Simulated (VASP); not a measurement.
# Sn3Se (Fm-3m) in VASP: equation of state

How stiff is Sn3Se in PBEsol, and what volume does it want? The cell is scaled to several volumes.

All numbers are computed with VASP 6.6.1; they aren't measurements. Logs are shortened: lines on timing, memory, paths and dates and some standing lists are left out, and cuts for length are marked.

## (1) Starting point

Symmetry: Fm-3m, No. 225, cubic system. The conventional cell has a = 7.466 Å, b = 7.466 Å, c = 7.466 Å, α = 90.00°, β = 90.00°, γ = 90.00°. Sn (site symmetry m-3m) has 8 Sn at 3.23 Å as nearest neighbours. Sn (site symmetry -43m) is surrounded by 4 Sn at 3.23 Å and 4 Se at 3.23 Å. Around Se (site symmetry m-3m) lie 8 Sn at 3.23 Å.

The cell comes from a database or a generator and needn't be the stable form of this composition.

## (2) Equation of state, PBEsol, 24.45 Å³/atom (volume scaled by 0.94)

File INCAR:

```
SYSTEM = Sn3Se
ALGO     = Normal         ! electronic algorithm
EDIFF    = 1E-7           ! SCF threshold, eV
ENCUT    = 520            ! plane-wave cutoff, eV
GGA      = PS             ! functional
ISIF     = 2              ! what is computed and relaxed
ISMEAR   = -1             ! smearing method
LASPH    = .TRUE.         ! aspherical terms in the spheres
LCHARG   = .FALSE.        ! write CHGCAR
LREAL    = .FALSE.        ! projectors in reciprocal space
LWAVE    = .FALSE.        ! write WAVECAR
NBANDS   = 32             ! bands
NELM     = 80             ! most SCF steps
PREC     = Accurate       ! precision mode
SIGMA    = 0.05           ! smearing width, eV
```

File KPOINTS:

```
k-points
0
G
  6 6 6
  0 0 0
```

File POSCAR:

```
Sn3Se
1.0
    0.0000000000      3.6569301267      3.6569301267
    3.6569301267      0.0000000000      3.6569301267
    3.6569301267      3.6569301267      0.0000000000
Sn Se
3 1
Direct
    0.5000000000      0.5000000000      0.5000000000
    0.7500000000      0.7500000000      0.7500000000
    0.2500000000      0.2500000000      0.2500000000
    0.0000000000      0.0000000000      0.0000000000
```

Potentials or basis: VASP PAW PBE potentials, release 64 (Sn_d, Se).

On the command line:

```sh
$ cat potpaw_PBE.64/Sn_d/POTCAR potpaw_PBE.64/Se/POTCAR > POTCAR
$ mpirun -np 1 vasp_std > vasp.out
```

OUTCAR:

```text
SYSTEM = Sn3Se
   EDIFF = 1E-7
   ENCUT = 520
   GGA = PS
   ISIF = 2
   ISMEAR = -1
   LASPH = .TRUE.
   LREAL = .FALSE.
   NELM = 80
   PREC = Accurate

 Found     16 irreducible k-points:

 Following reciprocal coordinates:
            Coordinates               Weight
  0.000000  0.000000  0.000000      1.000000
  0.166667  0.000000  0.000000      8.000000
  0.333333  0.000000  0.000000      8.000000
  0.500000  0.000000  0.000000      4.000000
  0.166667  0.166667  0.000000      6.000000
  0.333333  0.166667  0.000000     24.000000
   k-points           NKPTS =     16   k-points in BZ     NKDIM =     16   number of bands    NBANDS=     32
   number of dos      NEDOS =    301   number of ions     NIONS =      4
   total plane-waves  NPLWV =  64000
   dimension x,y,z NGX =    40 NGY =   40 NGZ =   40
   dimension x,y,z NGXF=    80 NGYF=   80 NGZF=   80
   ions per type =               3   1
   NGX,Y,Z   is equivalent  to a cutoff of  12.86, 12.86, 12.86 a.u.
   NGXF,Y,Z  is equivalent  to a cutoff of  25.72, 25.72, 25.72 a.u.
 SYSTEM =  Sn3Se
   PREC   = accura    normal or accurate (medium, high low for compatibility)
   ISTART =      0    job   : 0-new  1-cont  2-samecut
   ICHARG =      2    charge: 1-file 2-atom 10-const
   ISPIN  =      1    spin polarized calculation?
   LNONCOLLINEAR =      F non collinear calculations
   LSORBIT =      F    spin-orbit coupling
   LASPH  =      T    aspherical Exc in radial PAW
   ENCUT  =  520.0 eV  38.22 Ry    6.18 a.u.   9.62  9.62  9.62*2*pi/ulx,y,z
   NELM   =     80;   NELMIN=  2; NELMDL= -5     # of ELM steps
   EDIFF  = 0.1E-06   stopping-criterion for ELM
   LREAL  =      F    real-space projection
   EDIFFG = 0.1E-05   stopping-criterion for IOM
   NSW    =      0    number of steps for IOM
   IBRION =     -1    ionic relax: 0-MD 1-quasi-New 2-CG
   NFREE  =      0    steps in history (QN), initial steepest desc. (CG)
   ISIF   =      2    stress and relaxation
   ISYM   =      2    0-nonsym 1-usesym 2-fastsym
   POTIM  = 0.5000    time-step for ionic-motion
   TEBEG  =    0.0;   TEEND  =   0.0 temperature during run
   PSTRESS=    0.0 pullay stress
   NELECT =      48.0000    total number of electrons
   NUPDOWN=      -1.0000    fix difference up-down
   EMIN   =  10.00;   EMAX   =-10.00  energy-range for DOS
   EFERMI =   0.00;   METHOD = LEGACY
   ISMEAR =    -1;   SIGMA  =   0.05  broadening in eV -4-tet -1-fermi 0-gaus
   EFERMI_NEDOS =   21; number of points for ismear=-14 and -15
   IALGO  =     38    algorithm
   IMIX   =      4    mixing-type and parameters
     AMIX     =   0.40;   BMIX     =  1.00
     AMIX_MAG =   1.60;   BMIX_MAG =  1.00
  volume/ion in A,a.u.               =      24.45       165.01
  Fermi-wavevector in a.u.,A,eV,Ry     =   1.291304  2.440211 22.687262  1.667467
  Thomas-Fermi vector in A             =   2.423082
   LORBIT       =      0    0 simple, 1 ext, 2 COOP (PROOUT), +10 PAW based schemes
   GGA     = PS    functional components
   LHFCALC =     F    Hartree Fock is set to
   AEXX    =    0.0000 exact exchange contribution
   IVDW    =     0    specifies the selected vdW correction
   LEPSILON=     F    determine dielectric tensor
   LRPA    =     F    only Hartree local field effects (RPA)
 non-spin polarized calculation
  energy-cutoff  :      520.00
  volume of cell :       97.81
 maximum number of plane-waves:      2685
 NGX is ok and might be reduce to    40
   NGX = 19   NGY = 19   NGZ = 19

 number of electron      47.9999979 magnetization

 Free energy of the ion-electron system (eV)
  ---------------------------------------------------
  ext. energy  EPLUGINS =         0.00000000
  ---------------------------------------------------
  free energy    TOTEN  =       -16.64977033 eV

  energy without entropy =      -16.62123879  energy(sigma->0) =      -16.63550456

 E-fermi :   7.8071     XC(G=0): -10.7248

 val. band max:        7.7818062998   @ k =  -0.3333   0.3333   0.1667
 cond. band min:       7.8306880425   @ k =   0.5000   0.3333   0.1667
 fundamental gap:      0.0488817427
 Fermi energy:         7.8070710066

 k-point     1 :       0.0000    0.0000    0.0000
  band No.  band energies     occupation
      1     -13.7180      2.00000
      2     -13.7180      2.00000
      3     -13.6776      2.00000
      4     -13.6776      2.00000
      5     -13.6776      2.00000
      6     -13.6638      2.00000
[... 24 lines left out ...]
     31      14.8360      0.00000
     32      14.8360      0.00000

 k-point     2 :       0.1667    0.0000    0.0000
  band No.  band energies     occupation
      1     -13.7085      2.00000
      2     -13.7085      2.00000
      3     -13.6916      2.00000
      4     -13.6838      2.00000
      5     -13.6838      2.00000
      6     -13.6596      2.00000
[... 24 lines left out ...]
     31      13.2782      0.00000
     32      14.4310      0.00000

 k-point     3 :       0.3333    0.0000    0.0000
  band No.  band energies     occupation
      1     -13.6930      2.00000
      2     -13.6930      2.00000
      3     -13.6911      2.00000
      4     -13.6836      2.00000
      5     -13.6836      2.00000
      6     -13.6546      2.00000
[... 24 lines left out ...]
     31      12.7491      0.00000
     32      14.7883      0.00000

 k-point     4 :       0.5000    0.0000    0.0000
  band No.  band energies     occupation
      1     -13.6970      2.00000
      2     -13.6970      2.00000
      3     -13.6777      2.00000
      4     -13.6560      2.00000
      5     -13.6560      2.00000
      6     -13.6557      2.00000
[... 24 lines left out ...]
     31      14.0169      0.00000
     32      17.0914      0.00000

 k-point     5 :       0.1667    0.1667    0.0000
  band No.  band energies     occupation
      1     -13.7130      2.00000
      2     -13.6997      2.00000
      3     -13.6926      2.00000
      4     -13.6926      2.00000
      5     -13.6807      2.00000
      6     -13.6574      2.00000
[... 24 lines left out ...]
     31      13.9263      0.00000
     32      13.9263      0.00000

 k-point     6 :       0.3333    0.1667    0.0000
  band No.  band energies     occupation
      1     -13.7014      2.00000
      2     -13.6996      2.00000
      3     -13.6973      2.00000
      4     -13.6820      2.00000
      5     -13.6708      2.00000
      6     -13.6657      2.00000
[... 24 lines left out ...]
     31      13.2960      0.00000
     32      13.6906      0.00000

 [... further k-points ...]
[... 5 lines left out ...]
  --------------------------------------------------------------------------------------
  -------------------------------------------------------------------------------------
  Total       -0.0536343     -0.0536343     -0.0536343      0.0000000      0.0000000     -0.0000000
  in kB       -0.8785635     -0.8785635     -0.8785635      0.0000000      0.0000000     -0.0000000
  external PRESSURE =      -0.8785635 kB  Pullay stress =       0.0000000 kB

 VOLUME and BASIS-vectors are now :
 -----------------------------------------------------------------------------
  energy-cutoff  :      520.00
  volume of cell :       97.81
      direct lattice vectors                 reciprocal lattice vectors
     0.000000000  3.656930127  3.656930127    -0.136726703  0.136726703  0.136726703
     3.656930127  0.000000000  3.656930127     0.136726703 -0.136726703  0.136726703
     3.656930127  3.656930127  0.000000000     0.136726703  0.136726703 -0.136726703

 POSITION                                       TOTAL-FORCE (eV/Angst)
 -----------------------------------------------------------------------------------
      3.65693      3.65693      3.65693        -0.000000      0.000000      0.000000
      5.48540      5.48540      5.48540         0.000000      0.000000      0.000000
      1.82847      1.82847      1.82847        -0.000000     -0.000000     -0.000000
      0.00000      0.00000      0.00000        -0.000000      0.000000      0.000000
 -----------------------------------------------------------------------------------
    total drift:                               -0.000000     -0.000000      0.000000

  FREE ENERGIE OF THE ION-ELECTRON SYSTEM (eV)
  ---------------------------------------------------
  free  energy   TOTEN  =       -16.6497703263 eV

  energy  without entropy=      -16.6212387922  energy(sigma->0) =      -16.63550456
```

Run time: 27 s. Hardware: 1 thread of Intel Xeon Platinum 8559C (Emerald Rapids), shared host; peak memory 0.25 GiB.

What came out:

```yaml
Free_energy: -16.6498 eV
Pressure: -0.1 GPa
Band_gap_on_the_k_mesh: none (metal or under the smearing width)
```

Caveat: the PAW data sets were made with another functional, which shifts forces and pressure a little.

## (3) Equation of state, PBEsol, 24.97 Å³/atom (volume scaled by 0.96)

INCAR is that of step 2.

KPOINTS is that of step 2.

File POSCAR:

```
Sn3Se
1.0
    0.0000000000      3.6826840043      3.6826840043
    3.6826840043      0.0000000000      3.6826840043
    3.6826840043      3.6826840043      0.0000000000
Sn Se
3 1
Direct
    0.5000000000      0.5000000000      0.5000000000
    0.7500000000      0.7500000000      0.7500000000
    0.2500000000      0.2500000000      0.2500000000
    0.0000000000      0.0000000000      0.0000000000
```

Potentials or basis: VASP PAW PBE potentials, release 64 (Sn_d, Se).

On the command line:

```sh
$ cat potpaw_PBE.64/Sn_d/POTCAR potpaw_PBE.64/Se/POTCAR > POTCAR
$ mpirun -np 1 vasp_std > vasp.out
```

Wall time 27 s (1 thread of Intel Xeon Platinum 8559C (Emerald Rapids), shared host); peak memory 0.25 GiB.

It converged, with:

```yaml
Free_energy: -16.6417 eV
Pressure: -1.3 GPa
Band_gap_on_the_k_mesh: none (metal or under the smearing width)
```

Caveat: the PAW data sets were made with another functional, which shifts forces and pressure a little.

## (4) Equation of state, PBEsol, 25.49 Å³/atom (volume scaled by 0.98)

INCAR is that of step 3.

KPOINTS is that of step 3.

File POSCAR:

```
Sn3Se
1.0
    0.0000000000      3.7080826276      3.7080826276
    3.7080826276      0.0000000000      3.7080826276
    3.7080826276      3.7080826276      0.0000000000
Sn Se
3 1
Direct
    0.5000000000      0.5000000000      0.5000000000
    0.7500000000      0.7500000000      0.7500000000
    0.2500000000      0.2500000000      0.2500000000
    0.0000000000      0.0000000000      0.0000000000
```

On the command line:

```sh
$ cat potpaw_PBE.64/Sn_d/POTCAR potpaw_PBE.64/Se/POTCAR > POTCAR
$ mpirun -np 1 vasp_std > vasp.out
```

Wall time 27 s (1 thread of Intel Xeon Platinum 8559C (Emerald Rapids), shared host); peak memory 0.25 GiB.

It converged, with:

```yaml
Free_energy: -16.6193 eV
Pressure: -2.3 GPa
Band_gap_on_the_k_mesh: none (metal or under the smearing width)
```

Caveat: the PAW data sets were made with another functional, which shifts forces and pressure a little.

## (5) Equation of state, PBEsol, 26.53 Å³/atom (volume scaled by 1.02)

INCAR is that of step 4.

KPOINTS is that of step 4.

File POSCAR:

```
Sn3Se
1.0
    0.0000000000      3.7578614887      3.7578614887
    3.7578614887      0.0000000000      3.7578614887
    3.7578614887      3.7578614887      0.0000000000
Sn Se
3 1
Direct
    0.5000000000      0.5000000000      0.5000000000
    0.7500000000      0.7500000000      0.7500000000
    0.2500000000      0.2500000000      0.2500000000
    0.0000000000      0.0000000000      0.0000000000
```

On the command line:

```sh
$ cat potpaw_PBE.64/Sn_d/POTCAR potpaw_PBE.64/Se/POTCAR > POTCAR
$ mpirun -np 1 vasp_std > vasp.out
```

Wall time 25 s (1 thread of Intel Xeon Platinum 8559C (Emerald Rapids), shared host); peak memory 0.25 GiB.

Results (log left out):

| Item | Value |
| --- | --- |
| Free energy | -16.5378 eV |
| Pressure | -4.0 GPa |
| Band gap on the k mesh | none (metal or under the smearing width) |

Caveat: the PAW data sets were made with another functional, which shifts forces and pressure a little.

## (6) Equation of state, PBEsol, 27.05 Å³/atom (volume scaled by 1.04)

INCAR is that of step 5.

KPOINTS is that of step 5.

File POSCAR:

```
Sn3Se
1.0
    0.0000000000      3.7822638705      3.7822638705
    3.7822638705      0.0000000000      3.7822638705
    3.7822638705      3.7822638705      0.0000000000
Sn Se
3 1
Direct
    0.5000000000      0.5000000000      0.5000000000
    0.7500000000      0.7500000000      0.7500000000
    0.2500000000      0.2500000000      0.2500000000
    0.0000000000      0.0000000000      0.0000000000
```

Potentials or basis: VASP PAW PBE potentials, release 64 (Sn_d, Se).

On the command line:

```sh
$ cat potpaw_PBE.64/Sn_d/POTCAR potpaw_PBE.64/Se/POTCAR > POTCAR
$ mpirun -np 1 vasp_std > vasp.out
```

Wall time 27 s (1 thread of Intel Xeon Platinum 8559C (Emerald Rapids), shared host); peak memory 0.25 GiB.

It converged, with:

| Item | Value |
| --- | --- |
| Free energy | -16.4815 eV |
| Pressure | -4.7 GPa |
| Band gap on the k mesh | none (metal or under the smearing width) |

Caveat: the PAW data sets were made with another functional, which shifts forces and pressure a little.

## (7) Equation of state, PBEsol, 27.57 Å³/atom (volume scaled by 1.06)

INCAR is that of step 6.

KPOINTS is that of step 6.

File POSCAR:

```
Sn3Se
1.0
    0.0000000000      3.8063553727      3.8063553727
    3.8063553727      0.0000000000      3.8063553727
    3.8063553727      3.8063553727      0.0000000000
Sn Se
3 1
Direct
    0.5000000000      0.5000000000      0.5000000000
    0.7500000000      0.7500000000      0.7500000000
    0.2500000000      0.2500000000      0.2500000000
    0.0000000000      0.0000000000      0.0000000000
```

On the command line:

```sh
$ cat potpaw_PBE.64/Sn_d/POTCAR potpaw_PBE.64/Se/POTCAR > POTCAR
$ mpirun -np 1 vasp_std > vasp.out
```

Wall time 26 s (1 thread of Intel Xeon Platinum 8559C (Emerald Rapids), shared host); peak memory 0.25 GiB.

Results (log left out):

```
Free energy            : -16.4166 eV
Pressure               : -5.4 GPa
Band gap on the k mesh : none (metal or under the smearing width)
```

Caveat: the PAW data sets were made with another functional, which shifts forces and pressure a little.

## (8) Equation of state, PBEsol

No new run: the results of the series are fitted here.

Results:

- Equilibrium volume: 24.45 Å³/atom (rough: see the caveat)
- Bulk modulus: 59 GPa (rough)

Energy against volume, from the lowest point:
```tsv
volume (Å³/atom)	energy (meV/atom)
24.452	0.00
24.973	2.01
25.493	7.62
26.013	16.42
26.533	28.00
27.054	42.06
27.574	58.29
```

Caveat: the minimum lies near or beyond the end of the volumes run; the PAW data sets were made with another functional, which shifts forces and pressure a little.
